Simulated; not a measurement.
MnIr:

```
Ir Mn
1.0
     2.72590    0.00000    0.00000
     0.00000    2.72590    0.00000
     0.00000    0.00000    3.64300
Ir Mn
1 1
Direct
  0.00000 0.00000 0.00000
  0.50000 0.50000 0.50000
```

Base run:

```yaml
Program: an electronic-structure code
Functional: PBEsol
Potentials_or_basis: all-electron LAPW, scalar-relativistic
Cutoff: 280 eV (chosen from the basis error)
Basis_error_allowed: 0.001 eV/atom
k_mesh: 10 × 10 × 7
Occupations: fermi-dirac, width 0.05 eV
Spin: collinear spin, ferromagnetic start
Starting_moments: "[0.6, 4.0] μB"
Hubbard_terms: Ir d U = 2 eV, Mn d U = 2 eV
```

Its results: band gap on the k mesh none (metal or under the smearing width); pressure 7.0 GPa; net moment 3.53 μB per cell; site moments Ir -0.20; Mn +3.69 μB.

Question: The run is repeated on the same cell with these changes: hubbard terms from Ir d U = 2 eV, Mn d U = 2 eV to Ir d U = 6 eV, Mn d U = 6 eV. What comes out?

Answer: Band gap on the k mesh none (metal or under the smearing width); pressure 29.7 GPa; net moment 4.70 μB per cell; site moments Ir +0.11; Mn +4.47 μB.

Caveats: the magnetic state may not be the lowest; U is the effective U less J, on atomic orbitals that reach past the spheres; the U is typed as a test and isn't derived for this compound; the starting moments weren't kept (some runs); the pressure on the cell as given is tens of GPa (some runs).

Of two timed runs behind this (inputs of 2 atoms), the shorter took 62 s of wall time and the longer 82 s, on 2 threads of Arm Neoverse V2. Launch command: `dft run input.yaml --threads 2 --pin off --max-ram 6144MiB --backend cpu --events-out ev --progress --plain --runs-dir out`. The hosts were shared, and the program was a development build.
